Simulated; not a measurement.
# Sensitivity of the gradients in B₁₃C₂ to the input

This input was run with an electronic-structure code:

```yaml
crystal:
  lattice:
    - [2.8243559241, 1.630642653, 4.0291619438]
    - [-2.8243559241, 1.630642653, 4.0291619438]
    - [0.0, -3.2612853061, 4.0291619438]
  atoms:
    - { symbol: B, position: [0.5, 0.5, 0.5] }
    - { symbol: B, position: [0.80339287, 0.3185897, 0.80339287] }
    - { symbol: B, position: [0.80339287, 0.80339287, 0.3185897] }
    - { symbol: B, position: [0.3185897, 0.80339287, 0.80339287] }
    - { symbol: B, position: [0.6814103, 0.19660713, 0.19660713] }
    - { symbol: B, position: [0.19660713, 0.6814103, 0.19660713] }
    - { symbol: B, position: [0.19660713, 0.19660713, 0.6814103] }
    - { symbol: B, position: [0.00787236, 0.32392314, 0.00787236] }
    - { symbol: B, position: [0.00787236, 0.00787236, 0.32392314] }
    - { symbol: B, position: [0.32392314, 0.00787236, 0.00787236] }
    - { symbol: B, position: [0.67607686, 0.99212764, 0.99212764] }
    - { symbol: B, position: [0.99212764, 0.67607686, 0.99212764] }
    - { symbol: B, position: [0.99212764, 0.99212764, 0.67607686] }
    - { symbol: C, position: [0.61881155, 0.61881155, 0.61881155] }
    - { symbol: C, position: [0.38118845, 0.38118845, 0.38118845] }
kpoints:
  mp_grid: { grid: [10, 10, 10] }
scf:
  occupations: { method: fermi_dirac, width: 0.05 }
hamiltonian:
  xc: pbe
  pseudopotentials: { kind: paw }
output:
  forces: true
  stress: true
  populations: true
  efg: { quadrupole_moments_barn: { B: 0.04059 }, contact_densities: true }
```

It converged. Of its output the block on the nuclei alone is shown, without the SCF iterations, energies, forces and stress (one atom of each set):

```
--- PAW observables at the nuclei: V_zz in 10²¹ V/m², potentials from the cell's mean, atoms counted from 1 ---
  atom   1  B  V_zz =    -5.473195   η = 0.0000   by run symmetry: allowed   C_q = -5.3717 MHz
            electrostatic potential = -324.765096 V   contact ρ = 490.033698 e/Å³
  atom   2  B  V_zz =    -0.576036   η = 0.8647   by run symmetry: allowed   C_q = -0.5654 MHz
            electrostatic potential = -325.060338 V   contact ρ = 486.105915 e/Å³
  atom   8  B  V_zz =    -0.611683   η = 0.0437   by run symmetry: allowed   C_q = -0.6003 MHz
            electrostatic potential = -325.341583 V   contact ρ = 486.342434 e/Å³
  atom  14  C  V_zz =    -1.228326   η = 0.0000   by run symmetry: allowed
            electrostatic potential = -416.344409 V   contact ρ = 866.437042 e/Å³
```

**Question.** Can these gradients be trusted, and how do they compare with a run on standard settings?

**Answer.** They agree with the standard run. Against the standard input the change is `kpoints.mp_grid.grid`: [7, 7, 7] → [10, 10, 10]. A site carries the number of its first atom; V_zz in 10²¹ V/m².

```json
{"site": "B1", "V_zz standard": "-5.46", "η standard": "0.00", "V_zz here": "-5.47", "η here": "0.00"}
{"site": "B2", "V_zz standard": "-0.57", "η standard": "0.87", "V_zz here": "-0.58", "η here": "0.86"}
{"site": "B8", "V_zz standard": "-0.61", "η standard": "0.04", "V_zz here": "-0.61", "η here": "0.04"}
{"site": "C", "V_zz standard": "-1.21", "η standard": "0.00", "V_zz here": "-1.23", "η here": "0.00"}
```

No V_zz moves by more than 0.02. SCF iterations: 7 and 7.

On the reference run: The largest force is 0.3 eV/Å, so the atoms aren't at the calculated equilibrium and relaxing them would move these values. The run finds no gap above 0.1 eV (a metal, or nearly one), so the gradients can move by 10 % or more with the k-mesh.

Run times: of two timed runs behind this (inputs of 15 atoms), the shorter took 16 s of wall time and the longer 38 s, on one thread of Arm Neoverse V1. Launch command: `dft run input.yaml --threads 1 --pin off --max-ram 2560MiB --backend cpu --events-out ev --progress --plain --runs-dir out`. The hosts were shared, and the program was a development build.
